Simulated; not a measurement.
Take a crystal in which Sc has been replaced by Tl on all its sites, with the cell rescaled by a rough guess (in some cases also distorted within its space group) and nothing relaxed:

```yaml
crystal:
  lattice:
    - [2.19321, -2.94921, 0.00000]
    - [2.19321, 2.94921, 0.00000]
    - [-1.62288, 0.00000, 3.51172]
  atoms:
    - { symbol: Tl, position: [0.01114, 0.98886, 0.00000] }
    - { symbol: F, position: [0.45904, 0.90322, 0.85177] }
    - { symbol: F, position: [0.09678, 0.54096, 0.14823] }
    - { symbol: F, position: [0.93304, 0.06696, 0.50000] }
```

The calculation used DFT PBE, scalar-relativistic, plane waves, PAW.

Cutoff 420 eV; k points 8×8×6 on the computed 4-atom cell (Γ-centred); Gaussian smearing, width 0.02 eV; no spin polarisation.

Question: What pressure does the cell carry?

Answer: The pressure is 83.3 GPa (positive in compression), so the cell would expand.

Question: Is it a metal on this mesh?

Answer: No: the gap is 2.50 eV, the least direct gap 3.71 eV.

Question: What is its energy against the elements in their standard states?

Answer: -0.642 eV/atom at this unrelaxed geometry, with the elements in the same functional.

Spin-orbit coupling is left out, which matters for the bands of heavy elements.

Cost: 3 timed runs behind this (inputs of 2 to 4 atoms) took 3.8 to 23 s of wall time each, on one thread (processor not recorded). Among them: PBE single point, 23 s. Launch command of the longest: `dft run input.yaml --threads 1 --pin off --max-ram 1331MiB --backend cpu --events-out ev --progress --plain --runs-dir out`. The program was a development build.
